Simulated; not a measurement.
Runs of the program on TiFe. It takes space group Pm-3m (No. 221, cubic). Conventional cell: a = 2.976 Å, b = 2.976 Å, c = 2.976 Å, α = 90.00°, β = 90.00°, γ = 90.00°. Around Fe (site symmetry m-3m) lie 8 Ti at 2.58 Å. Around Ti (site symmetry m-3m) lie 8 Fe at 2.58 Å.

| task | level | cell | cutoff (eV) | points for each segment of the path | gap on the mesh (eV) | pressure (GPa) | moment (μB) | relaxed volume (Å³/atom) |
| --- | --- | --- | --- | --- | --- | --- | --- | --- |
| single point | r2SCAN0 | as given | 500 | - | none | (d) | 0.29 | - |
| single point | PBEsol0 | as given | 420 | - | (b) | -0.2 | 0.00 | - |
| relaxation of cell and atoms | HSE03 | relaxed | 420 | - | none | 0.0 | 0.78 | (a) |
| single point | r2SCAN50 | as given | 500 | - | none | 22.7 | 0.29 | - |
| band structure | HSE03 | as given | 420 | 4 | none | 8.8 | 0.29 | - |
| single point | r2SCANh | as given | 500 | - | none | 5.3 | (c) | - |
| relaxation of cell and atoms | HSEsol | relaxed | 420 | - | none | 0.0 | 0.29 | 13.47 |
| relaxation of cell and atoms | PBEsol0 | relaxed | 420 | - | 0.38 | 0.0 | 0.00 | 13.15 |

Alike in all rows: potentials or basis built-in PAW; spin collinear, ferromagnetic start; k mesh 5 × 5 × 5; smearing fermi-dirac 0.05 eV; the mesh is coarse, so values aren't converged.

Estimate the missing entries.

(a) 14.64; (b) 0.36; (c) 0.26; (d) 12.9.

Caveats: all runs use coarse meshes; the magnetic or orbital state may not be the lowest; the PAW data sets come from PBE, with cores solved anew for the run's functional, which leaves a small shift of forces and pressure; the starting moments weren't kept; the thresholds are loose for stress (some runs); the plane-wave basis is chosen anew once the cell has moved, so the energies of steps on either side of that aren't comparable (some runs); odd divisions of the mesh miss points on the zone boundary, where band edges often lie, so the gap on the mesh can be too wide (some runs); the volume moved by +11 % from the deposited cell, more than functionals usually miss (some runs).

A k mesh can miss the band edges.

A gap of «none» marks a metal or a gap under the smearing width.

Timing: 8 timed runs behind this (inputs of 2 atoms) took 21 s to 3.2 min of wall time each (median 55 s), on 2 threads of various AMD EPYC and Intel Xeon processors, plus one NVIDIA H100 GPU for 3 of the runs. Among them: r2SCANh single point, 21 s on 2 threads; r2SCAN0 single point, 48 s on 2 threads; PBEsol0 cell relaxation, 50 s on one NVIDIA H100 GPU, with 2 threads; PBEsol0 single point, 59 s on 2 threads; HSE03 band structure, 1.9 min on 2 threads; HSEsol cell relaxation, 3.2 min on one NVIDIA H100 GPU, with 2 threads. This isn't a like-for-like benchmark. The hosts were shared, and the program was a development build.
